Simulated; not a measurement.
NbIr: a run of the program with trial settings.

```yaml
crystal:
  lattice:
    - [2.848, 0.0, 0.0]
    - [0.0, 2.848, 0.0]
    - [0.0, 0.0, 3.863]
  atoms:
    - { symbol: Nb, position: [0.5, 0.5, 0.5] }
    - { symbol: Ir, position: [0.0, 0.0, 0.0] }
basis: {}
kpoints:
  mp_grid: { grid: [6, 6, 4] }
hamiltonian:
  xc: pbe
scf:
  occupations: { method: gaussian, width: 0.1 }
  mixing: { beta: 0.1, preconditioner: none }
  initial_density: { chi_scale: 0, normalization: atom }
  max_iter: 78
output:
  forces: true
  stress: true
  eigenvalues: true
```

Command:

```bash
dft run input.yaml --threads 1 --pin off --max-ram 1331MiB --backend cpu --events-out ev --progress --plain --runs-dir out
```

Output, shortened (HF is the Harris–Foulkes energy, dr2 the density residual in eV):

```text
Pseudopotential: Nb, paw, valence charge 13, recommended cutoff 420 eV (normal)
Pseudopotential: Ir, paw, valence charge 17, recommended cutoff 420 eV (normal)
Crystal: 2 atoms, lattice volume = 31.333 Å³
Basis set: ecut = 420 eV, 625 PW (Γ), exchange–correlation on 40×40×54 points (8 copies of the dense FFT grid, shifted against one another)
Bands: 19, of which v1, the nominal top of the filled ones, is band 15 counted from 1 (14 counted from 0)
Symmetry: 16 space group operations
Space group: P4/mmm (ITA 123), of the structure as read, at distance tolerance 3.2e-5 Å
k-points: 30 of 144
Initial density: superposition of atomic densities
SCF iter   1: HF=-16489.945594 eV  Δρ=9.88e-2  dr2=5.72e0
SCF iter   2: HF=-16489.175984 eV  Δρ=6.89e-2  dr2=1.93e0
SCF iter   3: HF=-16488.763279 eV  Δρ=4.33e-2  dr2=4.49e-1
SCF iter   4: HF=-16488.642839 eV  Δρ=1.62e-2  dr2=1.06e-1
   ...
SCF iter   7: HF=-16488.628735 eV  Δρ=5.00e-4  dr2=4.32e-5
SCF iter   8: HF=-16488.628704 eV  Δρ=1.13e-4  dr2=2.00e-6
SCF iter   9: F=-16488.628704 eV  HF=-16488.628704 eV  Δρ=1.50e-5  dr2=8.66e-8
SCF 1 converged in 9 iterations: F = -16488.628704 eV  dr2 = 8.66e-8
SCF converged after 9 iterations
Free energy (F): -16488.628704 eV
E sigma→0 (E₀):  -16488.624505 eV
Entropy (-TS):   -0.008397 eV (-4.198 meV/atom)
Fermi energy:    21.974883 eV
--- Forces (eV/Å), atoms counted from 1 ---
  atom   1  Nb     0.00000000     0.00000000     0.00000000
  atom   2  Ir    -0.00000000    -0.00000000     0.00000000
--- Stress (GPa, compression-positive) ---
        7.081952       0.000000       0.000000
        0.000000       7.081952       0.000000
        0.000000       0.000000       8.561263
  P = ⅓ Tr σ = 7.5751 GPa (75.751 kbar)
```

Settings here are deliberately varied, not converged.

Run times: of two timed runs behind this (PBE single point; inputs of 2 atoms), the shorter took 4.3 s of wall time and the longer 4.7 s, on one thread (processor not recorded). The program was a development build.
